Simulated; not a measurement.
# PRu: structure and electronic properties, part 2 of 4

This session takes PRu and sets out to relax cell and atoms, compute bands, density of states and charges and compare with the cell as listed.

DFT PBE, scalar-relativistic, plane waves, PAW. Earlier steps stand in the parts before.

## Step 3: Full relaxation

The input, input.yaml:

```yaml
crystal:
  lattice:
    - [5.5333869869, 0.0, 0.0]
    - [0.0, 3.18493435, 0.0]
    - [0.0, 0.0, 6.1312627877]
  atoms:
    - { symbol: P, position: [0.68971157, 0.25, 0.06585528] }
    - { symbol: P, position: [0.31028843, 0.75, 0.93414472] }
    - { symbol: P, position: [0.18971157, 0.25, 0.43414472] }
    - { symbol: P, position: [0.81028843, 0.75, 0.56585528] }
    - { symbol: Ru, position: [0.48605919, 0.25, 0.70712388] }
    - { symbol: Ru, position: [0.51394081, 0.75, 0.29287612] }
    - { symbol: Ru, position: [0.98605919, 0.25, 0.79287612] }
    - { symbol: Ru, position: [0.01394081, 0.75, 0.20712388] }
basis:
  ecutwfc: 420
kpoints:
  mp_grid: { grid: [6, 12, 6] }
hamiltonian:
  xc: pbe
scf:
  occupations: { method: gaussian, width: 0.1 }
output:
  forces: true
  stress: true
  eigenvalues: true
  write_density: true
  write_potential: true
  elf: true
  volumetric_format: npy
relax:
  adjacent_minimum: "off"
  f_tol: 0.005
  max_steps: 80
  cell: { stress_tol: 0.05 }
```

On the command line:

```bash
$ dft run input.yaml --threads 2 --pin off --max-ram 5120MiB --backend cpu --events-out ev --progress --plain --runs-dir out
```

The log of the run:

```text
Warning: RAYON_NUM_THREADS=2 ignored (pool sized by the plan → 2); use --threads N
Engine: dft, x86_64-unknown-linux-gnu
Pseudopotentials: kind: paw
Pseudopotential: P, paw, valence charge 5, recommended cutoff 420 eV (normal), P.paw
Pseudopotential: Ru, paw, valence charge 16, recommended cutoff 420 eV (normal), Ru.paw
Functional definition: PBE
  parameter kappa = 0.804
  parameter beta = 0.06672455060314922
  exchange = pbe_x(kappa = kappa, mu = beta*pi^2/3)
  correlation = pbe_c(beta = beta)
Crystal: 8 atoms, lattice volume = 108.054 Å³
Basis set: ecut = 420 eV, 2141 PW (Γ), exchange–correlation on 80×48×90 points (8 copies of the dense FFT grid, shifted against one another)
Bands: 51, of which v1, the nominal top of the filled ones, is band 42 counted from 1 (41 counted from 0)
Symmetry: 8 space group operations
Space group: Pnma (ITA 62), of the structure as read, at distance tolerance 4.8e-5 Å
k-points: 112 of 432
Non-local potential: P, projectors of the file, l = 0: 2, l = 1: 2, l = 2: 2
Non-local potential: Ru, projectors of the file, l = 0: 3, l = 1: 2, l = 2: 2, l = 3: 1
PAW form: soft (Blöchl's): semilocal exchange-correlation on the pseudo side does not see the compensation charge
PAW one-centre angular grid: P, 110 points (default); XC on 64 Gauss nodes
PAW one-centre angular grid: Ru, 590 points (default); XC on 64 Gauss nodes
Initial density: superposition of atomic densities (neutral atoms: chi_scale 0, normalization atom), corrected by the library's trained network
Initial wavefunctions: pseudopotential atomic-orbital guess
Functional: x = pbe(κ = 0.804, μ = 0.2195149727645171), c = pbe(β = 0.06672455060314922)
SCF iter   1: F=—  HF=-26542.054713 eV  |F-HF|=—  |Δ(HF+E_count)|=         —  Δρ=9.81e-3  dr2=7.33e-2  ethr=1.77e-3  ⟨swp⟩=7.1  Hψ=22368  notcnv=0
preconditioner: auto → Kerker (q_TF=auto, 2.616 Å⁻¹)  [metal: Δε(μ)=0.009 eV  Ē_g=7.226 eV  σ=0.100 eV  W_gap=0.05  n_scr=38 (ndim 8)  ℏωp=25.8 eV  f_vac=0.000  D(μ)=5.48/eV (n_scr^D=46)]
SCF iter   2: F=—  HF=-26542.042633 eV  |F-HF|=—  |Δ(HF+E_count)|=   1.21e-2  Δρ=4.74e-3  dr2=1.81e-2  ethr=8.73e-5  ⟨swp⟩=1.0  Hψ=6608  notcnv=0
SCF iter   3: F=—  HF=-26542.038843 eV  |F-HF|=—  |Δ(HF+E_count)|=   3.79e-3  Δρ=6.89e-4  dr2=4.74e-4  ethr=2.16e-5  ⟨swp⟩=2.0  Hψ=7710  notcnv=0
SCF iter   4: F=—  HF=-26542.038762 eV  |F-HF|=—  |Δ(HF+E_count)|=   8.15e-5  Δρ=1.23e-4  dr2=1.71e-5  ethr=5.64e-7  ⟨swp⟩=2.1  Hψ=9779  notcnv=0
SCF iter   5: F=—  HF=-26542.038730 eV  |F-HF|=—  |Δ(HF+E_count)|=   3.22e-5  Δρ=3.71e-5  dr2=1.38e-6  ethr=2.03e-8  ⟨swp⟩=2.0  Hψ=8642  notcnv=0
SCF iter   6: F=-26542.038730 eV  HF=-26542.038730 eV  |F-HF|=4.42e-9  |Δ(HF+E_count)|=   7.42e-8  Δρ=8.37e-6  dr2=4.87e-8  ethr=1.19e-10  ⟨swp⟩=12.0  Hψ=43487  notcnv=0
SCF 1 converged in 6 iterations: F = -26542.038730 eV  dr2 = 4.87e-8
relax step   1: F+E_penalty+E_count = -26542.03872975 eV  Δ(F+E_penalty+E_count) = +0.000e0 eV  max|allowed force component| = 1.423e-1 eV/Å  Δτ_max = 0.0000 Å  P = +2.891 GPa  Ω = 108.054 Å³  (6 SCF iters, dr2 threshold 1.00e-7 eV, accepted)
Crystal: 8 atoms, lattice volume = 109.117 Å³
Basis set: ecut = 420 eV, 2133 PW (Γ), exchange–correlation on 80×48×90 points (8 copies of the dense FFT grid, shifted against one another)
Initial density: handed on by an earlier stage of this run
Initial wavefunctions: those handed on with the density
iter 1 solved again at ethr=4.91e-6 eV; its pass at ethr=3.10e-3 eV (dr2=4.12e-3 eV) is discarded
SCF iter   1: F=—  HF=-26542.061379 eV  |F-HF|=—  |Δ(HF+E_count)|=         —  Δρ=2.34e-3  dr2=4.72e-3  ethr=4.91e-6  ⟨swp⟩=2.0  Hψ=29557  notcnv=0
preconditioner: auto → Kerker (q_TF=auto, 2.612 Å⁻¹)  [metal: Δε(μ)=0.008 eV  Ē_g=7.141 eV  σ=0.100 eV  W_gap=0.05  n_scr=38 (ndim 8)  ℏωp=25.6 eV  f_vac=0.000  D(μ)=4.88/eV (n_scr^D=42)]
SCF iter   2: F=—  HF=-26542.060774 eV  |F-HF|=—  |Δ(HF+E_count)|=   6.05e-4  Δρ=1.29e-3  dr2=1.47e-3  ethr=4.91e-6  ⟨swp⟩=1.1  Hψ=5721  notcnv=0
SCF iter   3: F=—  HF=-26542.060523 eV  |F-HF|=—  |Δ(HF+E_count)|=   2.52e-4  Δρ=1.73e-4  dr2=3.68e-5  ethr=1.75e-6  ⟨swp⟩=2.2  Hψ=7960  notcnv=0
SCF iter   4: F=—  HF=-26542.060481 eV  |F-HF|=—  |Δ(HF+E_count)|=   4.11e-5  Δρ=4.33e-5  dr2=2.05e-6  ethr=4.39e-8  ⟨swp⟩=2.0  Hψ=8408  notcnv=0
iter 5 did not close the SCF: its close was put off for the readings that it lacked (scf_convergence_deferred on its scf_iter line)
SCF iter   5: F=-26542.060482 eV  HF=-26542.060482 eV  |F-HF|=7.30e-9  |Δ(HF+E_count)|=   2.14e-7  Δρ=9.14e-6  dr2=8.56e-8  ethr=2.44e-9  ⟨swp⟩=2.1  Hψ=8024  notcnv=0
SCF iter   6: F=-26542.060482 eV  HF=-26542.060482 eV  |F-HF|=3.57e-10  |Δ(HF+E_count)|=   2.07e-8  Δρ=2.08e-6  dr2=5.05e-9  ethr=1.02e-10  ⟨swp⟩=6.2  Hψ=35749  notcnv=0
SCF 2 converged in 6 iterations: F = -26542.060482 eV  dr2 = 5.05e-9
relax step   2: F+E_penalty+E_count = -26542.06048171 eV  Δ(F+E_penalty+E_count) = -2.175e-2 eV  max|allowed force component| = 7.969e-2 eV/Å  Δτ_max = 0.0116 Å  P = -0.232 GPa  Ω = 109.117 Å³  energy of the carried Pulay correction = -3.859e-4 eV  (6 SCF iters, dr2 threshold 8.00e-7 eV, accepted)
Crystal: 8 atoms, lattice volume = 108.914 Å³
Basis set: ecut = 420 eV, 2121 PW (Γ), exchange–correlation on 80×48×90 points (8 copies of the dense FFT grid, shifted against one another)
iter 1 solved again at ethr=7.61e-7 eV; its pass at ethr=3.10e-3 eV (dr2=6.39e-4 eV) is discarded
SCF iter   1: F=—  HF=-26542.062677 eV  |F-HF|=—  |Δ(HF+E_count)|=         —  Δρ=1.14e-3  dr2=6.27e-4  ethr=7.61e-7  ⟨swp⟩=2.1  Hψ=23831  notcnv=0
preconditioner: auto → Kerker (q_TF=auto, 2.613 Å⁻¹)  [metal: Δε(μ)=0.027 eV  Ē_g=7.151 eV  σ=0.100 eV  W_gap=0.15  n_scr=38 (ndim 8)  ℏωp=25.7 eV  f_vac=0.000  D(μ)=4.73/eV (n_scr^D=38)]
SCF iter   2: F=—  HF=-26542.062599 eV  |F-HF|=—  |Δ(HF+E_count)|=   7.85e-5  Δρ=6.27e-4  dr2=2.34e-4  ethr=7.47e-7  ⟨swp⟩=1.0  Hψ=5712  notcnv=0
SCF iter   3: F=—  HF=-26542.062508 eV  |F-HF|=—  |Δ(HF+E_count)|=   9.07e-5  Δρ=6.78e-5  dr2=7.09e-6  ethr=2.79e-7  ⟨swp⟩=2.1  Hψ=7944  notcnv=0
iter 4 did not close the SCF: its close was put off for the readings that it lacked (scf_convergence_deferred on its scf_iter line)
SCF iter   4: F=-26542.062506 eV  HF=-26542.062506 eV  |F-HF|=8.97e-8  |Δ(HF+E_count)|=   1.90e-6  Δρ=2.02e-5  dr2=3.12e-7  ethr=8.44e-9  ⟨swp⟩=2.0  Hψ=8229  notcnv=0
iter 5 did not close the SCF: its close was put off for the readings that it lacked (scf_convergence_deferred on its scf_iter line)
SCF iter   5: F=-26542.062506 eV  HF=-26542.062506 eV  |F-HF|=5.56e-9  |Δ(HF+E_count)|=   9.54e-9  Δρ=4.50e-6  dr2=2.28e-8  ethr=3.72e-10  ⟨swp⟩=2.5  Hψ=9018  notcnv=0
SCF iter   6: F=-26542.062506 eV  HF=-26542.062506 eV  |F-HF|=1.02e-10  |Δ(HF+E_count)|=  4.11e-10  Δρ=1.30e-6  dr2=1.52e-9  ethr=2.71e-11  ⟨swp⟩=5.5  Hψ=34318  notcnv=0
SCF 3 converged in 6 iterations: F = -26542.062506 eV  dr2 = 1.52e-9
relax step   3: F+E_penalty+E_count = -26542.06250632 eV  Δ(F+E_penalty+E_count) = -2.025e-3 eV  max|allowed force component| = 6.931e-2 eV/Å  Δτ_max = 0.0059 Å  P = -0.070 GPa  Ω = 108.914 Å³  energy of the carried Pulay correction = -3.126e-4 eV  (6 SCF iters, dr2 threshold 3.97e-7 eV, accepted)
[... 12 lines left out ...]
relax step   4: F+E_penalty+E_count = -26542.06477613 eV  Δ(F+E_penalty+E_count) = -2.270e-3 eV  max|allowed force component| = 3.671e-2 eV/Å  Δτ_max = 0.0075 Å  P = +0.167 GPa  Ω = 108.701 Å³  energy of the carried Pulay correction = -2.353e-4 eV  (6 SCF iters, dr2 threshold 4.40e-7 eV, accepted)
[... 11 lines left out ...]
relax step   5: F+E_penalty+E_count = -26542.06525219 eV  Δ(F+E_penalty+E_count) = -4.761e-4 eV  max|allowed force component| = 4.738e-2 eV/Å  Δτ_max = 0.0219 Å  P = -0.129 GPa  Ω = 108.765 Å³  energy of the carried Pulay correction = -2.586e-4 eV  (6 SCF iters, dr2 threshold 2.41e-7 eV, accepted)
[... 11 lines left out ...]
relax step   6: F+E_penalty+E_count = -26542.06610908 eV  Δ(F+E_penalty+E_count) = -8.569e-4 eV  max|allowed force component| = 6.591e-3 eV/Å  Δτ_max = 0.0068 Å  P = -0.042 GPa  Ω = 108.727 Å³  energy of the carried Pulay correction = -2.449e-4 eV  (6 SCF iters, dr2 threshold 1.68e-7 eV, accepted)
[... 12 lines left out ...]
relax step   7: F+E_penalty+E_count = -26542.06614085 eV  Δ(F+E_penalty+E_count) = -3.177e-5 eV  max|allowed force component| = 2.932e-4 eV/Å  Δτ_max = 0.0009 Å  P = -0.002 GPa  Ω = 108.708 Å³  energy of the carried Pulay correction = -2.377e-4 eV  (6 SCF iters, accepted)
Initial wavefunctions: pseudopotential atomic-orbital guess (no wavefunctions were taken with the density)
iter 1 solved again at ethr=1.37e-7 eV; its pass at ethr=3.10e-3 eV (dr2=1.15e-4 eV) is discarded
SCF iter   1: F=—  HF=-26542.066420 eV  |F-HF|=—  |Δ(HF+E_count)|=         —  Δρ=3.84e-5  dr2=1.93e-7  ethr=1.37e-7  ⟨swp⟩=3.0  Hψ=38054  notcnv=0
SCF iter   2: F=—  HF=-26542.066407 eV  |F-HF|=—  |Δ(HF+E_count)|=   1.27e-5  Δρ=1.89e-5  dr2=4.13e-8  ethr=2.30e-10  ⟨swp⟩=2.1  Hψ=8757  notcnv=0
SCF iter   3: F=—  HF=-26542.066408 eV  |F-HF|=—  |Δ(HF+E_count)|=   3.78e-7  Δρ=1.82e-6  dr2=7.06e-10  ethr=4.92e-11  ⟨swp⟩=2.8  Hψ=10321  notcnv=0
iter 4 did not close the SCF: its close was put off for the readings that it lacked (scf_convergence_deferred on its scf_iter line)
SCF iter   4: F=-26542.066408 eV  HF=-26542.066408 eV  |F-HF|=3.64e-12  |Δ(HF+E_count)|=   2.57e-9  Δρ=1.89e-7  dr2=1.34e-11  ethr=1.00e-12  ⟨swp⟩=2.7  Hψ=10840  notcnv=0
iter 5 did not close the SCF: its close was put off for the readings that it lacked (scf_convergence_deferred on its scf_iter line)
SCF iter   5: F=-26542.066408 eV  HF=-26542.066408 eV  |F-HF|=7.28e-12  |Δ(HF+E_count)|=    0.00e0  Δρ=4.26e-8  dr2=1.33e-12  ethr=1.00e-12  ⟨swp⟩=1.0  Hψ=5712  notcnv=0
iter 6 did not close the SCF: its close was put off for the readings that it lacked (scf_convergence_deferred on its scf_iter line)
SCF iter   6: F=-26542.066408 eV  HF=-26542.066408 eV  |F-HF|=1.09e-11  |Δ(HF+E_count)|=  1.46e-11  Δρ=7.85e-9  dr2=8.54e-14  ethr=1.00e-12  ⟨swp⟩=1.0  Hψ=5712  notcnv=0
iter 7 did not close the SCF: its close was put off for the readings that it lacked (scf_convergence_deferred on its scf_iter line)
SCF iter   7: F=-26542.066408 eV  HF=-26542.066408 eV  |F-HF|=3.64e-12  |Δ(HF+E_count)|=  7.28e-12  Δρ=2.17e-9  dr2=5.17e-15  ethr=1.00e-12  ⟨swp⟩=1.0  Hψ=5712  notcnv=0
SCF iter   8: F=-26542.066408 eV  HF=-26542.066408 eV  |F-HF|=0.00e0  |Δ(HF+E_count)|=    0.00e0  Δρ=6.35e-10  dr2=2.71e-16  ethr=1.00e-12  ⟨swp⟩=2.3  Hψ=16666  notcnv=0
SCF 8 converged in 8 iterations: F = -26542.066408 eV  dr2 = 2.71e-16
relax step   8: F+E_penalty+E_count = -26542.06640779 eV  Δ(F+E_penalty+E_count) = -2.669e-4 eV  max|allowed force component| = 2.949e-4 eV/Å  Δτ_max = 0.0000 Å  P = -0.003 GPa  Ω = 108.708 Å³  stress off target by 9.32e-3 GPa  SCF on the basis re-selected at this cell (its energy is not comparable with the rows above)  (8 SCF iters)
basis re-selected at this cell: Δ(F+E_penalty+E_count) = -2.669e-4 eV, ΔP = -0.002 GPa vs the last step (what re-selecting the basis moved, of the pressure what is left beyond the Pulay correction that the steps carried, after the strain that the cell walked since its last selection, with what the two solves' SCF thresholds leave and, on support functions, any second-order correction that the steps lacked; it is no measure of the basis error at this ecutwfc). This SCF's stress stands 9.32e-3 GPa from its target on what of the cell is left free (relax.cell.stress_tol is 5.00e-2 GPa) and its largest allowed force component is 2.95e-4 eV/Å (relax.f_tol is 5.00e-3 eV/Å): within both
SCF converged after 8 iterations
Free energy (F): -26542.066408 eV
Harris-Foulkes:  -26542.066408 eV  (|F-HF|=0.00e0)
Internal energy: -26542.042714 eV  (E = F + TS)
E sigma→0 (E₀):  -26542.054561 eV
Entropy (-TS):   -0.023694 eV (-2.962 meV/atom)
Fermi energy:    17.925086 eV
--- Per-component energies (eV) ---
  E_band       = -367.563280
  E_kinetic    = 2361.512357
  E_local      = -6965.541365  (includes V_loc(G=0)·N_el)
  E_nonlocal   = 1508.412136
  E_hartree    = 2430.001874
  E_xc         = -1016.272840
  E_vxc        = -1211.231648  (∫ρ·V_xc dr)
  E_paw        = -16123.059412  (= ΣΔE_a)
  E_vpaw       = -920.717818  (= ΣTr[D̂ρ^β])
  E_aug_tail   = -0.000690  (compensation charges beyond the density's cutoff)
  E_ewald      = -8737.094774
  E_smearing   = -0.023694  (= −TS)
  E_closure    = -0.000000  (closes the sum)
  Σ components = -26542.066408   (vs F -26542.066408, Δ=0.00e0)
--- Forces (eV/Å), atoms counted from 1 ---
  atom   1  P     -0.00024792    -0.00000000    -0.00018217
  atom   2  P      0.00024792     0.00000000     0.00018217
  atom   3  P     -0.00024792     0.00000000     0.00018217
  atom   4  P      0.00024792    -0.00000000    -0.00018217
  atom   5  Ru    -0.00015577    -0.00000000     0.00029489
  atom   6  Ru     0.00015577     0.00000000    -0.00029489
  atom   7  Ru    -0.00015577    -0.00000000    -0.00029489
  atom   8  Ru     0.00015577     0.00000000     0.00029489
  max |Σ_I F_I| component: 1.73e-18 eV/Å
--- Stress (GPa, compression-positive) ---
        0.000447      -0.000000       0.000000
       -0.000000      -0.009322       0.000000
        0.000000       0.000000      -0.000422
  P = ⅓ Tr σ = -0.0031 GPa (-0.031 kbar)
--- Band table (eV; the first three rows and the last of 112) ---
  k-point 0: bands = ["-54.9842", "-54.9698", "-54.9516", "-54.9374", "-25.2891", "-25.2669", "-25.1016", "-25.0786", "-24.9607", "-24.9594", "-24.9581", "-24.9235", "-24.9209", "-24.9131", "-24.9098", "-24.8845", "3.4358", "5.3551", "6.3189", "7.1595", "10.1464", "10.4957", "11.9842", "12.3185", "12.7551", "12.9664", "13.0076", "13.2111", "13.4169", "14.0620", "14.6673", "14.9707", "15.0082", "15.2979", "15.3198", "15.3653", "15.8832", "16.3657", "16.7122", "16.8780", "17.2125", "17.3665", "17.4181", "18.5592", "19.2622", "19.9326", "20.0992", "20.3175", "20.3734", "21.7522", "22.7971"]
  k-point 1: bands = ["-54.9835", "-54.9714", "-54.9501", "-54.9381", "-25.2876", "-25.2684", "-25.0984", "-25.0778", "-24.9611", "-24.9592", "-24.9589", "-24.9316", "-24.9140", "-24.9128", "-24.9106", "-24.8859", "3.5321", "5.1597", "6.4070", "7.1084", "9.9961", "11.0008", "11.7625", "12.2318", "12.8147", "12.9100", "13.0720", "13.3107", "13.4353", "13.9727", "14.5220", "14.7504", "15.1719", "15.2753", "15.3278", "15.5713", "15.9116", "16.1043", "16.2219", "16.9436", "17.1553", "17.3904", "17.9346", "18.5504", "19.4730", "19.8637", "20.1185", "20.3333", "20.5988", "21.8077", "22.3759"]
  k-point 2: bands = ["-54.9815", "-54.9748", "-54.9467", "-54.9401", "-25.2835", "-25.2724", "-25.0903", "-25.0777", "-24.9640", "-24.9613", "-24.9550", "-24.9405", "-24.9153", "-24.9126", "-24.9040", "-24.8900", "3.8092", "4.7204", "6.5859", "6.9712", "10.1078", "11.1637", "11.8482", "12.2331", "12.6086", "13.1475", "13.2359", "13.3771", "13.4588", "13.7940", "14.0669", "14.8241", "14.9726", "15.1151", "15.5171", "15.6513", "15.8653", "15.9213", "15.9449", "16.7135", "17.0820", "17.3242", "18.7908", "18.8703", "19.6783", "19.7162", "20.0256", "20.2261", "21.2517", "21.9211", "21.9500"]
  k-point 111: bands = ["-54.9535", "-54.9535", "-54.9535", "-54.9535", "-25.1155", "-25.1155", "-25.1155", "-25.1155", "-25.0591", "-25.0591", "-25.0591", "-25.0591", "-24.9612", "-24.9612", "-24.9612", "-24.9612", "6.5158", "6.5158", "6.5158", "6.5158", "10.6868", "10.6868", "10.6868", "10.6868", "12.8569", "12.8569", "12.8569", "12.8569", "13.5402", "13.5402", "13.5402", "13.5402", "15.2834", "15.2834", "15.2834", "15.2834", "16.5515", "16.5515", "16.5515", "16.5515", "17.9542", "17.9542", "17.9542", "17.9542", "20.1519", "20.1519", "20.1519", "20.1519", "21.3796", "21.3796", "21.3796"]
--- Relaxed structure (7 steps of the walk, 7 accepted, 1 SCFs on fresh bases) ---
  F+E_penalty+E_count = -26542.06640779 eV   max|allowed force component| = 2.949e-4 eV/Å   (the final SCF, on the basis selected at the relaxed cell)
  cell:  # Å, volume = 108.7078 Å³
    - [5.55163317930889, 0.0, 0.0]
    - [0.0, 3.1570157920802404, 0.0]
    - [0.0, 0.0, 6.202451213255209]
  atoms:
    - { symbol: P, position: [0.6907883121241173, 0.25, 0.06413860171629959] }
    - { symbol: P, position: [0.3092116878758826, 0.7500000000000001, 0.9358613982837004] }
    - { symbol: P, position: [0.19078831212411734, 0.25, 0.4358613982837004] }
    - { symbol: P, position: [0.8092116878758824, 0.7500000000000001, 0.5641386017162995] }
    - { symbol: Ru, position: [0.4911115139563456, 0.25, 0.7063186981969981] }
    - { symbol: Ru, position: [0.5088884860436542, 0.7500000000000001, 0.29368130180300195] }
    - { symbol: Ru, position: [0.9911115139563453, 0.25, 0.7936813018030018] }
    - { symbol: Ru, position: [0.008888486043654293, 0.7500000000000001, 0.2063186981969981] }
```

It took 1.9 min on 2 threads of Intel Xeon at 2.80GHz (Skylake/Cascade Lake), shared host; peak memory 0.76 GiB.

Relaxation path:

```csv
step,energy from step 1 (eV/cell),largest force component (eV/Å),pressure (GPa),volume (Å³)
1,0.0000,0.1423,2.89,108.05
2,-0.0218,0.0797,-0.23,109.12
3,-0.0238,0.0693,-0.07,108.91
4,-0.0260,0.0367,0.17,108.70
5,-0.0265,0.0474,-0.13,108.77
6,-0.0274,0.0066,-0.04,108.73
7,-0.0274,0.0003,0.00,108.71
8,-0.0277,0.0003,0.00,108.71
```

Step 1 is the start. Step 8 repeats the geometry before it on a plane-wave basis chosen anew for that cell, so its energy need not be comparable with the rows above.

|  | before | after | change |
| --- | --- | --- | --- |
| a (Å) | 5.533 | 5.552 | +0.3 % |
| b (Å) | 3.185 | 3.157 | -0.9 % |
| c (Å) | 6.131 | 6.202 | +1.2 % |
| volume (Å³/atom) | 13.51 | 13.59 | +0.6 % |
| shortest distance (Å) | 2.328 | 2.353 | +1.1 % |
| space group (0.01 Å) | Pnma | Pnma | same |

The run keeps the 8 symmetry operations of the start, so it could not have lowered the symmetry.

Density in a lattice plane of the grid's cell (edges 5.55 and 6.20 Å, at 0.250 of the third edge), which holds P and Ru.

Ten even steps from '0' (0.07 e/Å³) to '9' (10.03 e/Å³):
```
0000000000000000000000
3210000000000000000013
8731000000110000000147
9851000012443100000269
9741000025897410000258
4310000026998510000124
1000000014787310000001
0000000001332100000000
0000000000000000000000
0000000000000000000000
0000000000000000000000
0000000000000000000000
0000000000000000000000
0000000000000000000000
0000000000000000000000
0000000000000000000000
0000000000000000000000
0000000000000000000000
0000000000000000000000
0000000000000000000000
```
Columns run along the first of these edges and rows up along the second, over one cell in 22 and 20 even steps from the bottom left corner. Atoms in the plane (fractional): P at (0.69, 0.06), P at (0.19, 0.44), Ru at (0.49, 0.71), Ru at (0.99, 0.79).

ELF in the same plane.

Ten even steps from ' ' (0.01) to '@' (0.81):
```
------::::::::::::::--++##@@@@@@@@@@%%==----
####++--::::----::::----==**%%@@%%##==--++**
**%%##==::::--::::--====------++++--::++####
::**##==::::::::==########++::::--::::**##==
++####==::::::::**%%##++####==::::::::**%%##
####++::::--::::**##==::**##==::::::::==####
==------++++--::++####**%%##==::::--::::--==
--==**%%@@%%##==--++**####++--::::----::::--
++##@@@@@@@@@@%%==----------::::::::::::::--
++%%%%==::--##@@%%==::::::::::::..........--
++##==      --%%%%**==::::::....        ..::
**##++..    --%%%%**==::::::....        ..--
**%%@@##====**%%##++--::::::....        ..--
++##%%%%%%####**++--------------::......::--
--==++****++==--::::::--==++****++==--::::::
----------::......::--++##%%%%%%####**++----
::::::....        ..--**%%@@##====**%%##++--
::::::....        ..--**##++..    --%%%%**==
::::::....        ..::++##==      --@@%%**==
::::::::::..........--++%%%%==::--##@@%%==::
```
Columns run along the first of these edges and rows up along the second, over one cell in 22 and 20 even steps from the bottom left corner. Atoms in the plane (fractional): P at (0.69, 0.06), P at (0.19, 0.44), Ru at (0.49, 0.71), Ru at (0.99, 0.79).

Both are smooth fields of the valence electrons: close to the nuclei they are not physical.

The highest ELF values outside the cores: 0.83 in the shell around P, 0.8 Å from P.

(Continued in part 3 of 4.)
